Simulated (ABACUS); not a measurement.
# SnS (Cmcm) in ABACUS: single point with r2SCAN

Aim: the single point of SnS with r2SCAN.

All numbers are computed with ABACUS 3.10.1; they aren't measurements. Logs are shortened: lines on timing, memory, paths and dates and some standing lists are left out, and cuts for length are marked.

## 1. The crystal as given

It takes space group Cmcm (No. 63, orthorhombic). The conventional cell has a = 4.148 Å, b = 11.480 Å, c = 4.177 Å, α = 90.00°, β = 90.00°, γ = 90.00°. Sn (site symmetry m2m) has 5 S at 2.63 to 2.96 Å as nearest neighbours. Around S (site symmetry m2m) lie 5 Sn at 2.63 to 2.96 Å.

Measurements of this composition are mostly on another form, of space group No. 62.

## 2. Single point, r2SCAN

run_abacus.py

```python
"""ABACUS run from a structure file: ASE reads it, the script writes STRU, KPT and INPUT."""
import re
import subprocess
from ase.io import read
from ase.units import Bohr

atoms = read("SnS.xyz")
atoms = atoms[(-atoms.numbers).argsort(kind="stable")]  # ABACUS lists atoms element by element
pseudo = {'Sn': 'Sn_ONCV_PBE-1.2.upf', 'S': 'S_ONCV_PBE-1.2.upf'}
orbital = {'Sn': 'Sn_confined-atom_8au_2s2p2d.orb', 'S': 'S_confined-atom_7au_2s2p1d.orb'}
magmoms = None
kmesh = [5, 5, 5]
params = {
    'suffix': 'SnS',
    'calculation': 'scf',
    'basis_type': 'lcao',
    'pseudo_dir': './',
    'orbital_dir': './',
    'symmetry': 1,
    'dft_functional': 'MGGA_X_R2SCAN+MGGA_C_R2SCAN',
    'ecutwfc': 100,
    'pseudo_rcut': 10,
    'nspin': 1,
    'nbands': 30,
    'ks_solver': 'genelpa',
    'smearing_method': 'fd',
    'smearing_sigma': 0.00367493,
    'scf_thr': 1e-07,
    'scf_nmax': 100,
    'mixing_type': 'broyden',
    'mixing_beta': 0.7,
    'cal_force': 1,
    'cal_stress': 1,
    'mixing_tau': 1,
    'out_mul': 1,
    'out_chg': 1,
    'out_pot': 2,
    'out_elf': 1,
}

symbols = atoms.get_chemical_symbols()
elements = list(dict.fromkeys(symbols))
lines = ["ATOMIC_SPECIES"] + [f"{e} {atoms.get_masses()[symbols.index(e)]:.4f} {pseudo[e]}" for e in elements]
if orbital:
    lines += ["", "NUMERICAL_ORBITAL"] + [orbital[e] for e in elements]
lines += ["", "LATTICE_CONSTANT", f"{1 / Bohr:.10f}", "", "LATTICE_VECTORS"]
lines += [" ".join(f"{x:.10f}" for x in v) for v in atoms.cell]
lines += ["", "ATOMIC_POSITIONS", "Direct"]
for e in elements:
    lines += ["", e, "0.0", str(symbols.count(e))]
    for i, p in enumerate(atoms.get_scaled_positions(wrap=False)):
        if symbols[i] == e:
            mag = "" if magmoms is None else " mag " + " ".join(str(x) for x in (magmoms[i] if isinstance(magmoms[i], list) else [magmoms[i]]))
            lines.append(" ".join(f"{x:.10f}" for x in p) + " 1 1 1" + mag)
open("STRU", "w").write("\n".join(lines) + "\n")
open("KPT", "w").write("K_POINTS\n0\nGamma\n%d %d %d 0 0 0\n" % tuple(kmesh))
open("INPUT", "w").write("INPUT_PARAMETERS\n" + "".join(f"{k:<20s}{v}\n" for k, v in params.items()))

done = subprocess.run(['mpirun', '-np', '4', 'abacus'])
if done.returncode:
    raise SystemExit(done.returncode)
log = open("OUT.SnS/running_scf.log").read()
print("final energy (eV):", re.findall(r"FINAL_ETOT_IS (\S+)", log))
```

SnS.xyz

```xyz
4
Lattice="2.0740000000 -5.7400000000 0.0000000000 2.0740000000 5.7400000000 0.0000000000 0.0000000000 0.0000000000 4.1770000000" Properties=species:S:1:pos:R:3 pbc="T T T"
Sn     2.0740000000      4.3624000000      3.1327500000
Sn     2.0740000000     -4.3624000000      1.0442500000
S      2.0740000000      1.7334800000      3.1327500000
S      2.0740000000     -1.7334800000      1.0442500000
```

Potentials or basis: SG15 ONCV 1.2 PBE, DZP LCAO (the cutoffs set its grid).

The run is started by

```sh
> OMP_NUM_THREADS=1 python run_abacus.py > log
```

running log:

```text
ABACUS v3.10.1

               Atomic-orbital Based Ab-initio Computation at UStc

 ------------------------------------------------------------------------------------

 READING GENERAL INFORMATION
                           global_out_dir = OUT.SnS/
                           global_in_card = INPUT
                               pseudo_dir = ./
[... 8 lines left out ...]

 READING ATOM TYPE 1
                               atom label = Sn
                      L=0, number of zeta = 2
                      L=1, number of zeta = 2
                      L=2, number of zeta = 2
             number of atom for this type = 2

 READING ATOM TYPE 2
                               atom label = S
                      L=0, number of zeta = 2
                      L=1, number of zeta = 2
                      L=2, number of zeta = 1
             number of atom for this type = 2

                        TOTAL ATOM NUMBER = 4
DIRECT COORDINATES
    atom                   x                   y                   z     mag                  vx                  vy                  vz
taud_Sn1            0.1200000000        0.8800000000        0.7500000000  0.0000        0.0000000000        0.0000000000        0.0000000000
taud_Sn2            0.8800000000        0.1200000000        0.2500000000  0.0000        0.0000000000        0.0000000000        0.0000000000
taud_S1            0.3490000000        0.6510000000        0.7500000000  0.0000        0.0000000000        0.0000000000        0.0000000000
taud_S2            0.6510000000        0.3490000000        0.2500000000  0.0000        0.0000000000        0.0000000000        0.0000000000

                          Volume (Bohr^3) = 671.138
                             Volume (A^3) = 99.4522

 Lattice vectors: (Cartesian coordinate: in unit of a_0)
               +2.074               -5.74                  +0
               +2.074               +5.74                  +0
                   +0                  +0              +4.177
 Reciprocal vectors: (Cartesian coordinate: in unit of 2 pi/a_0)
             +0.24108           -0.087108                  +0
             +0.24108           +0.087108                  -0
                   -0                  -0           +0.239406
 The esolver type has been set to : ksdft_lcao

                PAO radial cut off (Bohr) = 10

 Read in pseudopotential file is Sn_ONCV_PBE-1.2.upf
                     pseudopotential type = NC
          exchange-correlation functional = PBE
                 nonlocal core correction = 0
                        valence electrons = 14
                                     lmax = 2
                           number of zeta = 0
                     number of projectors = 6
                           L of projector = 0
                           L of projector = 0
                           L of projector = 1
                           L of projector = 1
                           L of projector = 2
                           L of projector = 2
 XC functional updated to : MGGA_X_R2SCAN+MGGA_C_R2SCAN
          exchange-correlation functional = MGGA_X_R2SCAN+MGGA_C_R2SCAN
                PAO radial cut off (Bohr) = 10

 Read in pseudopotential file is S_ONCV_PBE-1.2.upf
                     pseudopotential type = NC
          exchange-correlation functional = PBE
                 nonlocal core correction = 0
                        valence electrons = 6
                                     lmax = 1
                           number of zeta = 0
                     number of projectors = 4
                           L of projector = 0
                           L of projector = 0
                           L of projector = 1
                           L of projector = 1
 XC functional updated to : MGGA_X_R2SCAN+MGGA_C_R2SCAN
          exchange-correlation functional = MGGA_X_R2SCAN+MGGA_C_R2SCAN
     initial pseudo atomic orbital number = 0

 SETUP THE ELECTRONS NUMBER
            electron number of element Sn = 14
      total electron number of element Sn = 28
             electron number of element S = 6
       total electron number of element S = 12
            AUTOSET number of electrons:  = 40
                           occupied bands = 20
                                   NLOCAL = 62
                                   NBANDS = 30
                                   NBANDS = 30
                                   NLOCAL = 62

%%%%%%%%%%%%%%%%%%%%%%%%%%%%%%%%%%%%%%%%%%%%%%%%%%%%%%%%%%%%%%%%%%%%%%%%%%%%%%%%%%%%%%%%%%%%%%%%%%%%%%%%%%
 Warning: the number of valence electrons in pseudopotential > 4 for Sn: [Kr] 4d10 5s2 5p2
 Pseudopotentials with additional electrons can yield (more) accurate outcomes, but may be less efficient.
 If you're confident that your chosen pseudopotential is appropriate, you can safely ignore this warning.
[... 81 lines left out ...]
                                    nspin = 1
                   Input type of k points = Monkhorst-Pack(Gamma)
                                   nkstot = 125
                       right hand lattice = 1
(for reciprocal lattice: )
                             BRAVAIS TYPE = 11
                     BRAVAIS LATTICE NAME = 11. Orthorhombic C (base-centered)
                                    ibrav = 11
                       right hand lattice = 1
(for k-lattice: )
                             BRAVAIS TYPE = 11
                     BRAVAIS LATTICE NAME = 11. Orthorhombic C (base-centered)
                                    ibrav = 11
                       right hand lattice = 1
                        ROTATION MATRICES = 8
                               nkstot_ibz = 27
K-POINTS REDUCTION ACCORDING TO SYMMETRY
     IBZ    DIRECT_X    DIRECT_Y    DIRECT_Z  WEIGHT  ibz2bz
       1  0.00000000  0.00000000  0.00000000  0.0080       0
       2  0.20000000  0.00000000  0.00000000  0.0320       1
       3  0.40000000  0.00000000  0.00000000  0.0320       2
       4  0.20000000  0.20000000  0.00000000  0.0160       6
       5  0.40000000  0.20000000  0.00000000  0.0320       7
       6 -0.20000000  0.40000000  0.00000000  0.0320       8
[... 19 lines left out ...]
      26  0.40000000  0.40000000  0.40000000  0.0320      62
      27 -0.40000000  0.40000000  0.40000000  0.0320      63

                               nkstot now = 27
[... K-POINTS DIRECT COORDINATES: 27 rows ...]

           k-point number in this process = 27
       minimum distributed K point number = 27
[... stars of the k points ...]

[... K-POINTS CARTESIAN COORDINATES: 27 rows ...]

[... K-POINTS DIRECT COORDINATES: 27 rows ...]

 SETUP PLANE WAVES FOR WAVE FUNCTIONS
     energy cutoff for wavefunc (unit:Ry) = 100
              fft grid for wave functions = [ 75, 75, 54 ]
                    number of plane waves = 13975
                         number of sticks = 781

 PARALLEL PW FOR WAVE FUNCTIONS
     PROC   COLUMNS(POT)             PW
        1            195           3493
        2            195           3493
        3            196           3494
        4            195           3495
 --------------- sum -------------------
        4            781          13975

 SET NONLOCAL PSEUDOPOTENTIAL PROJECTORS
 SET NONLOCAL PSEUDOPOTENTIAL PROJECTORS
 max number of nonlocal projetors among all species is 6

 -------------------------------------------
 SELF-CONSISTENT
 -------------------------------------------

 SETUP SEARCHING RADIUS FOR PROGRAM TO SEARCH ADJACENT ATOMS
                  longest orb rcut (Bohr) = 8
   longest nonlocal projector rcut (Bohr) = 3.44
                     search radius (Bohr) = 22.9
              searching radius is (Bohr)) = 22.9
         searching radius unit is (Bohr)) = 1.89
                         PeriodicBoundary = 1
                        Radius(unit:lat0) = 12.1
                                   glayer = [ 5, 5, 4 ]
                             glayer_minus = [ 4, 4, 3 ]

Find the coordinate range of the input atom(unit:lat0).
                                  min_tau = [ -14.5, -50.3, -11.5 ]
                                  max_tau = [ 18.7, 50.3, 15.7 ]
                                BoxNumber = [ 9, 9, 7 ]

 SETUP EXTENDED REAL SPACE GRID FOR GRID INTEGRATION
                          real space grid = [ 75, 75, 54 ]
                 big cell numbers in grid = [ 15, 15, 27 ]
             meshcell numbers in big cell = [ 5, 5, 2 ]
                        extended fft grid = [ 17, 17, 28 ]
                dimension of extened grid = [ 50, 50, 84 ]
                            UnitCellTotal = 125
              Atom number in sub-FFT-grid = 4
    Local orbitals number in sub-FFT-grid = 62
                                ParaV.nnr = 34997
                                 init_chg = atomic

 LCAO ALGORITHM --------------- ION=   1  ELEC=   1--------------------------------

 Density error is 0.0642456616639
----------------------------------------------------------
     Energy           Rydberg                 eV
----------------------------------------------------------
 E_KohnSham     -280.6899118758      -3818.9821726281
 E_Harris       -281.1199885018      -3824.8336653187
 E_Fermi        0.6467964722         8.8001174678
----------------------------------------------------------
[... 102 lines left out ...]
 Density error is 1.57661577702e-08
----------------------------------------------------------
     Energy           Rydberg                 eV
----------------------------------------------------------
 E_KohnSham     -280.8500679740      -3821.1612081341
 E_KS(sigma->0) -280.8500679617      -3821.1612079660
 E_Harris       -280.8500675560      -3821.1612024467
 E_band         -13.5181534371       -183.9239131823
 E_one_elec     -75.2264032718       -1023.5077245417
 E_Hartree      56.1643879416        764.1557006882
 E_xc           -36.9144240590       -502.2465055907
 E_Ewald        -224.8736285602      -3059.5626783538
 E_entropy(-TS) -0.0000000247        -0.0000003361
 E_descf        0.0000000000         0.0000000000
 E_exx          0.0000000000         0.0000000000
 E_Fermi        0.6702178739         9.1187819863
----------------------------------------------------------

 charge density convergence is achieved
 final etot is -3821.1612081 eV
 EFERMI = 9.1187819863 eV
The vacuum level is 9.2441057873 eV

 STATE ENERGY(eV) AND OCCUPATIONS    NSPIN == 1
 1/27 kpoint (Cartesian) = 0.0000 0.0000 0.0000 (2829 pws)
       1       -12.5031      0.0160000
       2       -12.4964      0.0160000
       3       -12.4814      0.0160000
       4       -12.4705      0.0160000
       5       -12.4645      0.0160000
       6       -12.4642      0.0160000
[... 182 lines left out ...]
      29        17.3721    1.31569e-73
      30        17.7731    4.32209e-77

[... levels at 21 further k points ...]

 correction force for each atom along direction 1 is 3.69622e-14
 correction force for each atom along direction 2 is -1.27226e-15
 correction force for each atom along direction 3 is 1.36245e-14
------------------------------------------------------------------------------------------
 TOTAL-FORCE (eV/Angstrom)
------------------------------------------------------------------------------------------
                       Sn1         0.0000000000        -0.4276658408         0.0000000000
                       Sn2         0.0000000000         0.4276658408         0.0000000000
                        S1         0.0000000000        -0.0221641264         0.0000000000
                        S2         0.0000000000         0.0221641264         0.0000000000
------------------------------------------------------------------------------------------

----------------------------------------------------------------
 TOTAL-STRESS (KBAR)
----------------------------------------------------------------
       -25.0753124111        -0.0000000000         0.0000000000
         0.0000000000        -1.6119651703        -0.0000000000
         0.0000000000        -0.0000000000       -25.7496739019
----------------------------------------------------------------
 TOTAL-PRESSURE: -17.478984 KBAR

 --------------------------------------------
 !FINAL_ETOT_IS -3821.1612081340772420 eV
 --------------------------------------------
```

It took 31 s on 4 MPI ranks of Intel Xeon Platinum 8488C (Sapphire Rapids), shared host; peak memory 0.52 GiB.

What came out:

| Quantity | Value |
| --- | --- |
| Free energy | -3821.1612 eV |
| Pressure | -1.7 GPa |
| Largest force | 0.428 eV/Å |
| Band gap on the k mesh | 1.27 eV, indirect (least direct gap 1.53 eV) |
| Mulliken charges | Sn +0.57; S -0.57 e |

Forces in eV/Å, atoms in the order of the input:
```
Sn   0.000 -0.428  0.000
Sn   0.000  0.428  0.000
S    0.000 -0.022  0.000
S    0.000  0.022  0.000
```

Levels at points of the mesh, in eV from the valence-band top:
```tsv
k point	band 16	band 17	band 18	band 19	band 20	band 21	band 22	band 23	band 24	band 25
(0.00, 0.00, 0.00)	-3.35	-2.90	-2.02	-1.54	-0.33	4.38	4.70	4.78	4.93	5.56
```

Caveat: the atomic orbitals were generated for these runs and aren't a published set; Mulliken charges move with the basis; the potentials were made for another functional, which shifts forces and pressure; spin-orbit coupling is left out, which moves the levels of the heavy elements; an odd mesh through Γ misses points on the zone boundary, where band edges often lie; the cell was measured hot, at 905 K; the basis of atomic orbitals isn't converged, which shifts pressures, moduli and gaps.
